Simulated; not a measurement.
Input for the program (plane-wave DFT, PAW):

```yaml
crystal:
  lattice:
    - [8.3347933396, 0.0, 0.0]
    - [0.0, 11.7871777804, 0.0]
    - [0.0, 0.0, 26.0643966698]
  atoms:
    - { symbol: In, position: [0.25, 0.75, 0.3069320998] }
    - { symbol: In, position: [0.25, 0.25, 0.3069320998] }
    - { symbol: In, position: [0.75, 0.75, 0.3069320998] }
    - { symbol: In, position: [0.75, 0.25, 0.3069320998] }
    - { symbol: P, position: [0.5, 0.125, 0.3069320998] }
    - { symbol: P, position: [0.5, 0.625, 0.3069320998] }
    - { symbol: P, position: [0.0, 0.125, 0.3069320998] }
    - { symbol: P, position: [0.0, 0.625, 0.3069320998] }
    - { symbol: In, position: [0.5, 0.5278865856, 0.3954082111] }
    - { symbol: In, position: [0.5, 0.0278865856, 0.3954082111] }
    - { symbol: In, position: [0.0, 0.5278865856, 0.3954082111] }
    - { symbol: In, position: [0.0, 0.0278865856, 0.3954082111] }
    - { symbol: P, position: [0.75, 0.9015785833, 0.381331572] }
    - { symbol: P, position: [0.75, 0.4015785833, 0.381331572] }
    - { symbol: P, position: [0.25, 0.9015785833, 0.381331572] }
    - { symbol: P, position: [0.25, 0.4015785833, 0.381331572] }
    - { symbol: In, position: [0.75, 0.2441420055, 0.4495565212] }
    - { symbol: In, position: [0.75, 0.7441420055, 0.4495565212] }
    - { symbol: In, position: [0.25, 0.2441420055, 0.4495565212] }
    - { symbol: In, position: [0.25, 0.7441420055, 0.4495565212] }
    - { symbol: P, position: [0.0, 0.641095211, 0.4800614761] }
    - { symbol: P, position: [0.0, 0.141095211, 0.4800614761] }
    - { symbol: P, position: [0.5, 0.641095211, 0.4800614761] }
    - { symbol: P, position: [0.5, 0.141095211, 0.4800614761] }
    - { symbol: Mo, position: [0.5367499184, 0.2329340055, 0.6545715581], spin: 1.0 }
    - { symbol: Cl, position: [0.6102626618, 0.4166038059, 0.6545715581] }
    - { symbol: Cl, position: [0.5, 0.141095211, 0.7293287077] }
    - { symbol: Cl, position: [0.5, 0.141095211, 0.5798144085] }
    - { symbol: Cl, position: [0.7965102017, 0.180953315, 0.6545715581] }
    - { symbol: Cl, position: [0.2770025417, 0.2849069074, 0.6545715581] }
basis:
  ecutwfc: 420
kpoints:
  mp_grid: { grid: [2, 2, 1] }
hamiltonian:
  xc: pbe
  dispersion: d3bj
scf:
  occupations: { method: gaussian, width: 0.05 }
output:
  forces: true
  eigenvalues: true
  populations: true
  write_density: true
  write_potential: true
  elf: true
  volumetric_format: npy
magnetization:
  spin_polarized: true
relax:
  adjacent_minimum: "off"
  f_tol: 0.04
  max_steps: 100
  constraints: [{ sites: [0, 1, 2, 3, 4, 5, 6, 7] }]
efield:
  axis: 3
  dipole_correction: true
  ramp_width: 0.04
```

Launched with
```bash
dft run input.yaml --threads 8 --pin off --max-ram 20480MiB --backend cpu --events-out ev --progress --plain --runs-dir out
```

Method: DFT PBE+D3(BJ), scalar-relativistic, plane waves, PAW.

Abridged output:

```
Pseudopotentials: kind: paw
Pseudopotential: In, paw, valence charge 13, recommended cutoff 420 eV (normal)
Pseudopotential: P, paw, valence charge 5, recommended cutoff 420 eV (normal)
Pseudopotential: Mo, paw, valence charge 14, recommended cutoff 420 eV (normal)
Pseudopotential: Cl, paw, valence charge 7, recommended cutoff 420 eV (normal)
Functional definition: PBE
Crystal: 30 atoms, lattice volume = 2560.663 Å³
Basis set: ecut = 420 eV, 50035 PW (Γ), exchange–correlation on 120×160×360 points (8 copies of the dense FFT grid, shifted against one another)
Bands: 163, of which v1, the nominal top of the filled ones, is band 133 counted from 1 (132 counted from 0)
Symmetry: 1 space group operations
k-points: 4
Initial density: superposition of atomic densities (neutral atoms: chi_scale 0, normalization atom)
Starting moments: Σ|m| = 1 μB on 1 of 30 sites
Initial wavefunctions: pseudopotential atomic-orbital guess
Functional: x = pbe(κ = 0.804, μ = 0.21951497), c = pbe(β = 0.06672455)
SCF iter   1: F=—  HF=-86610.839709 eV  |F-HF|=—  |Δ(HF+E_count)|=         —  Δρ=1.25e-2 (↑1.25e-2 ↓1.24e-2) dr2=3.44e1  dr2_m=4.83e-2  M=1.000 μB ∫|m|=1.151 μB  β_m=1.00  ethr=3.10e-3  p=0.000 e·Å  D=4.53e-8 V/Å  ΔV_dip= 0.00 eV  dr2_dipole=1.13e-1  V_vac-E_F(+/−)=5.53/5.53 eV  ⟨swp⟩=7.9  Hψ=5783  notcnv=0  defer=38
Mixer restart at iter 1: flushing history
efield: sawtooth ramp at fractional position 0.9981 (placed from the atoms, in the widest stretch of the axis that holds none; the zero of the levels goes with the place), width 0.0400; the density the first Hamiltonian is built on has a dipole p = 0.000 e·Å; the dipole correction subtracts the counter field D = 4.53e-8 V/Å, which shifts the + side's vacuum level by  0.00 eV against the − side's; the planar-averaged density in the ramp window peaks in size at 1.5e-7 e/Å³
spin=Collinear: LDOS preconditioning applied to the charge; magnetization (m = ρ↑ − ρ↓) channel mixes plain (no charge-response kernel on spin).
SCF iter   2: F=—  HF=-86603.171775 eV  |F-HF|=—  |Δ(HF+E_count)|=    7.67e0  Δρ=6.93e-3 (↑6.83e-3 ↓6.93e-3) dr2=7.59e0  dr2_m=1.70e-3  M=1.000 μB ∫|m|=1.165 μB  β_m=0.36  ethr=3.10e-3  p=-0.468 e·Å  D=-3.30e-2 V/Å  ΔV_dip=0.86 eV  dr2_dipole=2.88e-2  V_vac-E_F(+/−)=5.69/4.82 eV  ⟨swp⟩=3.0  Hψ=2504  notcnv=0  defer=198
density mixer auto → msr1: a metal under ldos (density of states about μ 0.31 of a free-electron gas's, 300 screened modes)
SCF iter   3: F=—  HF=-86602.401113 eV  |F-HF|=—  |Δ(HF+E_count)|=   7.71e-1  Δρ=4.16e-3 (↑3.65e-3 ↓4.16e-3) dr2=3.31e0  dr2_m=1.69e-2  M=1.293 μB ∫|m|=1.426 μB  β_m=0.40  ethr=2.86e-3  p=-0.248 e·Å  D=-1.75e-2 V/Å  ΔV_dip=0.46 eV  dr2_dipole=8.55e-1  V_vac-E_F(+/−)=5.56/5.10 eV  ⟨swp⟩=3.2  Hψ=1856  notcnv=0  defer=190
SCF iter   4: F=—  HF=-86602.274131 eV  |F-HF|=—  |Δ(HF+E_count)|=   1.27e-1  Δρ=2.97e-3 (↑2.63e-3 ↓2.97e-3) dr2=1.93e0  dr2_m=1.74e-2  M=1.405 μB ∫|m|=1.529 μB  β_m=0.62  ethr=1.25e-3  p=-0.412 e·Å  D=-2.91e-2 V/Å  ΔV_dip=0.76 eV  dr2_dipole=5.21e-1  V_vac-E_F(+/−)=5.54/4.78 eV  ⟨swp⟩=2.9  Hψ=1557  notcnv=0  defer=186
SCF iter   5: F=—  HF=-86602.225980 eV  |F-HF|=—  |Δ(HF+E_count)|=   4.82e-2  Δρ=1.67e-3 (↑1.53e-3 ↓1.67e-3) dr2=1.32e0  dr2_m=1.81e-3  M=1.368 μB ∫|m|=1.570 μB  β_m=0.62  ethr=7.28e-4  p=-0.390 e·Å  D=-2.76e-2 V/Å  ΔV_dip=0.72 eV  dr2_dipole=5.91e-1  V_vac-E_F(+/−)=5.62/4.90 eV  ⟨swp⟩=2.5  Hψ=1398  notcnv=0  defer=188
SCF iter   6: F=—  HF=-86602.119201 eV  |F-HF|=—  |Δ(HF+E_count)|=   1.07e-1  Δρ=1.26e-3 (↑1.26e-3 ↓9.58e-4) dr2=3.02e-1  dr2_m=8.32e-3  M=1.117 μB ∫|m|=1.464 μB  β_m=0.58  ethr=4.99e-4  p=-0.641 e·Å  D=-4.53e-2 V/Å  ΔV_dip=1.18 eV  dr2_dipole=8.88e-3  V_vac-E_F(+/−)=5.78/4.60 eV  ⟨swp⟩=3.0  Hψ=1656  notcnv=0  defer=188
SCF iter   7: F=—  HF=-86602.116334 eV  |F-HF|=—  |Δ(HF+E_count)|=         —  Δρ=1.28e-3 (↑1.28e-3 ↓7.10e-4) dr2=7.20e-2  dr2_m=1.67e-2  M=1.000 μB ∫|m|=1.264 μB  β_m=0.58  ethr=1.14e-4  p=-0.631 e·Å  D=-4.46e-2 V/Å  ΔV_dip=1.16 eV  dr2_dipole=3.57e-4  V_vac-E_F(+/−)=5.74/4.58 eV  ⟨swp⟩=2.5  Hψ=1788  notcnv=0  defer=188
SCF iter   8: F=—  HF=-86602.112497 eV  |F-HF|=—  |Δ(HF+E_count)|=   3.84e-3  Δρ=6.65e-4 (↑6.65e-4 ↓3.82e-4) dr2=3.02e-2  dr2_m=3.46e-3  M=1.000 μB ∫|m|=1.245 μB  β_m=0.72  ethr=2.72e-5  p=-0.629 e·Å  D=-4.44e-2 V/Å  ΔV_dip=1.16 eV  dr2_dipole=4.20e-4  V_vac-E_F(+/−)=5.74/4.58 eV  ⟨swp⟩=2.0  Hψ=2381  notcnv=0  defer=188
SCF iter   9: F=—  HF=-86602.119444 eV  |F-HF|=—  |Δ(HF+E_count)|=   6.95e-3  Δρ=4.91e-4 (↑4.91e-4 ↓3.07e-4) dr2=4.22e-2  dr2_m=1.17e-3  M=1.000 μB ∫|m|=1.223 μB  β_m=0.56  ethr=1.14e-5  p=-0.615 e·Å  D=-4.34e-2 V/Å  ΔV_dip=1.13 eV  dr2_dipole=1.48e-4  V_vac-E_F(+/−)=5.73/4.59 eV  ⟨swp⟩=2.0  Hψ=2379  notcnv=0  defer=188
SCF iter  10: F=—  HF=-86602.113094 eV  |F-HF|=—  |Δ(HF+E_count)|=   6.35e-3  Δρ=4.33e-4 (↑4.33e-4 ↓1.68e-4) dr2=8.83e-3  dr2_m=1.18e-3  M=1.000 μB ∫|m|=1.215 μB  β_m=0.78  ethr=1.14e-5  p=-0.632 e·Å  D=-4.47e-2 V/Å  ΔV_dip=1.16 eV  dr2_dipole=1.14e-5  V_vac-E_F(+/−)=5.72/4.55 eV  ⟨swp⟩=2.0  Hψ=2375  notcnv=0  defer=188
SCF iter  11: F=—  HF=-86602.114556 eV  |F-HF|=—  |Δ(HF+E_count)|=   1.46e-3  Δρ=3.51e-4 (↑3.51e-4 ↓1.42e-4) dr2=7.68e-3  dr2_m=8.15e-4  M=1.000 μB ∫|m|=1.210 μB  β_m=0.68  ethr=3.33e-6  p=-0.633 e·Å  D=-4.47e-2 V/Å  ΔV_dip=1.17 eV  dr2_dipole=2.29e-6  V_vac-E_F(+/−)=5.70/4.54 eV  ⟨swp⟩=2.4  Hψ=2441  notcnv=0  defer=186
SCF iter  12: F=—  HF=-86602.115656 eV  |F-HF|=—  |Δ(HF+E_count)|=   1.10e-3  Δρ=2.75e-4 (↑2.75e-4 ↓1.15e-4) dr2=5.03e-3  dr2_m=5.10e-4  M=1.000 μB ∫|m|=1.207 μB  β_m=0.36  ethr=2.90e-6  p=-0.629 e·Å  D=-4.45e-2 V/Å  ΔV_dip=1.16 eV  dr2_dipole=4.30e-5  V_vac-E_F(+/−)=5.69/4.53 eV  ⟨swp⟩=2.0  Hψ=2386  notcnv=0  defer=186
SCF iter  13: F=—  HF=-86602.115732 eV  |F-HF|=—  |Δ(HF+E_count)|=   7.64e-5  Δρ=1.80e-4 (↑1.80e-4 ↓7.55e-5) dr2=1.43e-3  dr2_m=2.42e-4  M=1.000 μB ∫|m|=1.207 μB  β_m=0.72  ethr=1.90e-6  p=-0.630 e·Å  D=-4.46e-2 V/Å  ΔV_dip=1.16 eV  dr2_dipole=1.51e-4  V_vac-E_F(+/−)=5.69/4.52 eV  ⟨swp⟩=2.0  Hψ=2371  notcnv=0  defer=186
SCF iter  14: F=—  HF=-86602.116111 eV  |F-HF|=—  |Δ(HF+E_count)|=   3.78e-4  Δρ=7.40e-5 (↑7.40e-5 ↓4.58e-5) dr2=8.19e-4  dr2_m=2.91e-5  M=1.000 μB ∫|m|=1.212 μB  β_m=0.69  ethr=5.38e-7  p=-0.625 e·Å  D=-4.41e-2 V/Å  ΔV_dip=1.15 eV  dr2_dipole=1.10e-4  V_vac-E_F(+/−)=5.68/4.53 eV  ⟨swp⟩=2.5  Hψ=2375  notcnv=0  defer=186
   ...
SCF 14 converged in 19 iterations: F = -86602.457086 eV  dr2 = 6.13e-9
relax step  14: F+E_penalty+E_count = -86602.45708618 eV  Δ(F+E_penalty+E_count) = -7.707e-3 eV  max|allowed force component| = 3.999e-2 eV/Å  Δτ_max = 0.1464 Å  (19 SCF iters, accepted)
WARN: The output density's exchange-correlation potential varies sharply where the density is thin. Do not read a vacuum level from v_tot or v_xc, or from such a field of the output density. On a cell that repeats whose density bears no net charge and no dipole along the vacuum's axis use v_es (v_loc + v_h of the components); under efield.dipole_correction with no amplitude use v_es + v_field, which holds any external_charges[].barrier, or the levels of the report's work_function block, which leave it out; under a non-zero efield.amplitude the vacuum is tilted and has no level; on a cell that repeats and bears such a dipole with no correction it is tilted too, and efield.dipole_correction wi ...
SCF converged after 19 iterations
Stability not checked: this state was not tested for a lower state beside it, because the mixer in use, unlike msr1, does not test its closes by its own steps (another_mixer; see scf.mixing.algorithm and scf.lower_state_search)
Magnetization: 1.0857 μB (133.0429 up, 131.9571 down)
Absolute magnetization: 1.2881 μB (∫|ρ↑−ρ↓|, with the PAW one-centre terms)
Spin contamination: 0.0455 ħ² per cell (⟨S²⟩ above its minimum at these occupations)
Per-site moments (μB) at R_I (Å): [(-1.31383348e-5, 1.05269952), (-2.42739879e-5, 1.05269952), (-7.10568323e-6, 1.05269952), (-1.95701288e-5, 1.05269952), (-0.00197967, 1.05269952), (-0.00025573, 1.05269952), (-7.77404415e-5, 1.05269952), (-0.00033903, 1.05269952), (-1.22259544e-5, 1.06262803), (-0.00036185, 1.05635820), (1.00777316e-6, 1.06205890), (3.65705554e-5, 1.06383804), (-0.00026752, 1.06138720), (-0.00028874, 1.06192537), (-0.00036927, 1.06168415), (-0.00030338, 1.06159175), (1.97284365e-5, 1.04653846), (-2.53308474e-6, 1.04761909), (2.13918517e-5, 1.04643425), (-8.20687093e-6, 1.04768612), (-0.00013258, 1.04761909), (4.01327900e-5, 1.04685491), (-0.00018610, 1.04779648), (-0.003183 ...
Free energy (F): -86602.457086 eV
Harris-Foulkes:  -86602.457086 eV  (|F-HF|=5.53e-9)
Internal energy: -86602.445376 eV  (E = F + TS)
E sigma→0 (E₀):  -86602.451231 eV
Entropy (-TS):   -0.011710 eV (-0.390 meV/atom)
Fermi energy:    -1.843091 eV
Dipole field:    D = -0.040144 V/Å  (p = -0.568079 e·Å, saw-weighted, corrected)
Work function:   Φ+ = 5.7103 eV   Φ− = 4.6640 eV
Levels:          The Fermi level and band energies are counted from a zero that moves with the ramp; work functions are not
--- Per-component energies (eV) ---
  E_band       = -3190.002920
  E_kinetic    = 4962.530929
  E_local      = -130184.122940  (includes V_loc(G=0)·N_el)
  E_nonlocal   = 5097.733755
  E_hartree    = 61769.139864
  E_xc         = -4017.148608
  E_vxc        = -2727.122841  (∫ρ·V_xc dr)
  E_paw        = -63186.180857  (= ΣΔE_a)
  E_vpaw       = -3854.860645  (= ΣTr[D̂ρ^β])
  E_aug_tail   = 0.000839  (compensation charges beyond the density's cutoff)
  E_efield     = 0.011402  (sawtooth field / dipole correction)
  E_vefield    = -22.423592  (∫n·V_field dr)
  E_ewald      = 38960.848858
  E_disp       = -5.258619  (pairwise vdW)
  E_smearing   = -0.011710  (= −TS)
--- Forces (eV/Å), atoms counted from 1 ---
  atom   1  In    -0.01319594    -0.42712133     0.92793728
  atom   2  In     0.00313125    -0.41352887     0.94449427
  atom   3  In     0.01294167    -0.42562636     0.92655571
  atom   4  In    -0.00307661    -0.41432333     0.94528927
  atom   5  P     -0.00224818     0.43785392    -0.98685074
  atom   6  P     -0.00308840     0.40532260    -0.90223014
  atom   7  P     -0.00134115     0.39754601    -0.89665165
  atom   8  P     -0.00492440     0.39625810    -0.92648972
  atom   9  In    -0.00036780     0.00393138     0.00079379
  atom  10  In     0.00005058     0.00027297    -0.00318862
  atom  11  In     0.00019533    -0.00393102     0.00604002
  atom  12  In     0.00027064     0.00043569     0.00210022
  atom  13  P      0.00252256    -0.00098464    -0.00078295
  atom  14  P      0.00042442    -0.00110368     0.00288455
  atom  15  P     -0.00284140    -0.00097964    -0.00045052
  atom  16  P     -0.00079389    -0.00055235     0.00241441
  atom  17  In     0.00531635     0.00499732    -0.00431127
  atom  18  In     0.00054645    -0.00038139    -0.00184354
  atom  19  In    -0.00417890     0.00404414    -0.00391304
  atom  20  In    -0.00081864    -0.00028698    -0.00220603
  atom  21  P     -0.00027495     0.00157484     0.00052468
  atom  22  P     -0.00039610    -0.00923453    -0.00819993
  atom  23  P      0.00022728    -0.00037975     0.00215029
  atom  24  P     -0.00034354     0.00521316     0.01116671
  atom  25  Mo     0.00376737     0.01753180    -0.03139106
  atom  26  Cl    -0.01382912    -0.03998941    -0.00738624
  atom  27  Cl     0.00500460     0.02798064    -0.01754792
  atom  28  Cl     0.00942820     0.01691633     0.02913086
  atom  29  Cl    -0.00766470     0.01191558    -0.00657907
  atom  30  Cl     0.01555472     0.00662533    -0.00147524
--- Band table (eV; the first three rows and the last of 8) ---
  k-point 0 ↑: bands = ["-64.6764", "-38.9597", "-38.7323", "-38.6252", "-17.4615", "-17.1601", "-17.0657", "-16.4850", "-16.2766", "-16.2636", "-16.2618", "-16.2403", "-16.2370", "-16.2291", "-16.2181", "-16.2128", "-16.2107", "-16.2027", "-16.1968", "-16.1915", "-16.1867", "-16.1855", "-16.1797", "-16.1782", "-16.1725", "-16.1363", "-16.1289", "-16.1231", "-16.1187", "-16.1114", "-16.1073", "-16.1032", "-16.0964", "-16.0910", "-16.0881", "-16.0836", "-16.0791", "-16.0532", "-16.0455", "-16.0435", "-16.0404", "-16.0372", "-16.0366", "-16.0361", "-16.0287", "-16.0106", "-16.0037", "-15.9776", "-15.9710", "-15.9617", "-15.9510", "-15.9286", "-15.9105", "-15.8850", "-15.8820", "-15.8627", "-15 ...
  k-point 1 ↑: bands = ["-64.6764", "-38.9597", "-38.7323", "-38.6252", "-17.4615", "-17.1601", "-17.0657", "-16.4850", "-16.2720", "-16.2692", "-16.2529", "-16.2507", "-16.2356", "-16.2297", "-16.2180", "-16.2128", "-16.2106", "-16.2027", "-16.1968", "-16.1916", "-16.1866", "-16.1856", "-16.1801", "-16.1779", "-16.1726", "-16.1362", "-16.1288", "-16.1228", "-16.1188", "-16.1107", "-16.1069", "-16.1021", "-16.0978", "-16.0889", "-16.0861", "-16.0846", "-16.0831", "-16.0523", "-16.0460", "-16.0435", "-16.0403", "-16.0367", "-16.0362", "-16.0347", "-16.0305", "-16.0106", "-16.0038", "-15.9775", "-15.9712", "-15.9569", "-15.9557", "-15.9203", "-15.9189", "-15.8837", "-15.8833", "-15.8594", "-15 ...
  k-point 2 ↑: bands = ["-64.6764", "-38.9597", "-38.7323", "-38.6252", "-17.4604", "-17.1596", "-17.0656", "-16.4606", "-16.2627", "-16.2612", "-16.2573", "-16.2569", "-16.2428", "-16.2236", "-16.2231", "-16.2164", "-16.2161", "-16.1974", "-16.1968", "-16.1904", "-16.1900", "-16.1710", "-16.1703", "-16.1640", "-16.1638", "-16.1420", "-16.1400", "-16.1352", "-16.1347", "-16.1129", "-16.1105", "-16.1082", "-16.1074", "-16.0822", "-16.0809", "-16.0709", "-16.0703", "-16.0484", "-16.0463", "-16.0426", "-16.0416", "-16.0351", "-16.0344", "-16.0280", "-16.0278", "-16.0080", "-16.0068", "-16.0013", "-16.0008", "-15.9395", "-15.9391", "-15.9251", "-15.9233", "-15.8878", "-15.8861", "-15.8791", "-15 ...
  k-point 3 ↓: bands = ["-64.0803", "-38.6143", "-37.9534", "-37.7910", "-17.4579", "-17.1532", "-17.0426", "-16.4053", "-16.2618", "-16.2597", "-16.2585", "-16.2578", "-16.2233", "-16.2229", "-16.2168", "-16.2166", "-16.1971", "-16.1964", "-16.1911", "-16.1906", "-16.1839", "-16.1709", "-16.1702", "-16.1639", "-16.1638", "-16.1419", "-16.1399", "-16.1354", "-16.1349", "-16.1128", "-16.1104", "-16.1083", "-16.1074", "-16.0787", "-16.0764", "-16.0750", "-16.0746", "-16.0480", "-16.0458", "-16.0432", "-16.0421", "-16.0350", "-16.0343", "-16.0280", "-16.0279", "-16.0080", "-16.0068", "-16.0013", "-16.0008", "-15.9336", "-15.9318", "-15.9305", "-15.9300", "-15.8854", "-15.8838", "-15.8819", "-15 ...
--- Relaxed structure (14 steps of the walk, 13 accepted, 0 SCFs on fresh bases) ---
  F+E_penalty+E_count = -86602.45708618 eV   max|allowed force component| = 3.999e-2 eV/Å
  atoms:
    - { symbol: In, position: [0.25, 0.75, 0.30693209] }
    - { symbol: In, position: [0.25, 0.25, 0.30693209] }
    - { symbol: In, position: [0.75000000, 0.75, 0.30693209] }
    - { symbol: In, position: [0.75000000, 0.25, 0.30693209] }
    - { symbol: P, position: [0.5, 0.125, 0.30693209] }
    - { symbol: P, position: [0.5, 0.625, 0.30693209] }
    - { symbol: P, position: [0.0, 0.125, 0.30693209] }
    - { symbol: P, position: [0.0, 0.625, 0.30693209] }
    - { symbol: In, position: [0.49958791, 0.52803435, 0.39560605] }
    - { symbol: In, position: [0.49921640, 0.02631479, 0.39471051] }
    - { symbol: In, position: [-0.00054688, 0.52837552, 0.39552333] }
    - { symbol: In, position: [-0.00063201, 0.02898390, 0.39584265] }
    - { symbol: P, position: [0.75038709, 0.90100662, 0.38139690] }
    - { symbol: P, position: [0.74961279, 0.40115214, 0.38161721] }
    - { symbol: P, position: [0.24835310, 0.90086023, 0.38143471] }
    - { symbol: P, position: [0.24939920, 0.40129944, 0.38157179] }
    - { symbol: In, position: [0.74929229, 0.24404137, 0.45022615] }
    - { symbol: In, position: [0.74962908, 0.74396000, 0.44996346] }
    - { symbol: In, position: [0.24809369, 0.24430126, 0.45018757] }
    - { symbol: In, position: [0.24944445, 0.74380377, 0.45003597] }
    - { symbol: P, position: [-0.00058282, 0.64044583, 0.48033862] }
    - { symbol: P, position: [-0.00119429, 0.14092100, 0.48087693] }
    - { symbol: P, position: [0.49966267, 0.64057283, 0.48033000] }
    - { symbol: P, position: [0.49854454, 0.13938757, 0.47860638] }
    - { symbol: Mo, position: [0.57272904, 0.30818027, 0.66600944] }
    - { symbol: Cl, position: [0.63851656, 0.48857843, 0.64708354] }
    - { symbol: Cl, position: [0.54567578, 0.24190916, 0.74595868] }
    - { symbol: Cl, position: [0.53286716, 0.19070269, 0.59880759] }
    - { symbol: Cl, position: [0.84223003, 0.25879566, 0.66449790] }
    - { symbol: Cl, position: [0.30267880, 0.35585015, 0.66230567] }
--- Löwdin populations: 30 sites ---
  site symbol q [e]    m [muB]
     0     In     12.5878     0.0000
     1     In     12.5865     0.0000
     2     In     12.5880     0.0000
     3     In     12.5864     0.0000
     4      P      5.3486    -0.0037
     5      P      5.3480    -0.0005
     6      P      5.3472    -0.0001
     7      P      5.3495    -0.0006
     8     In     12.7394     0.0000
     9     In     12.7430    -0.0006
    10     In     12.7399     0.0001
    11     In     12.7404     0.0002
    12      P      5.2569    -0.0004
    13      P      5.2559    -0.0005
    14      P      5.2570    -0.0006
    15      P      5.2562    -0.0005
    16     In     12.5680     0.0007
    17     In     12.5708     0.0001
    18     In     12.5647     0.0009
    19     In     12.5694     0.0000
    20      P      5.2785    -0.0002
    21      P      5.2678    -0.0002
    22      P      5.2802    -0.0003
    23      P      5.2750    -0.0049
    24     Mo     12.9574     0.8869
    25     Cl      7.1453     0.0090
    26     Cl      7.1188    -0.0127
    27     Cl      7.1537     0.0362
    28     Cl      7.2446     0.0745
    29     Cl      7.2466     0.0736
  spilling = 0.003880 (of n_electrons = 265.000000)
```

The relaxation met its thresholds.

Time: 19 min on 8 threads of Arm Neoverse V2, on a shared host, peak memory 12 GiB.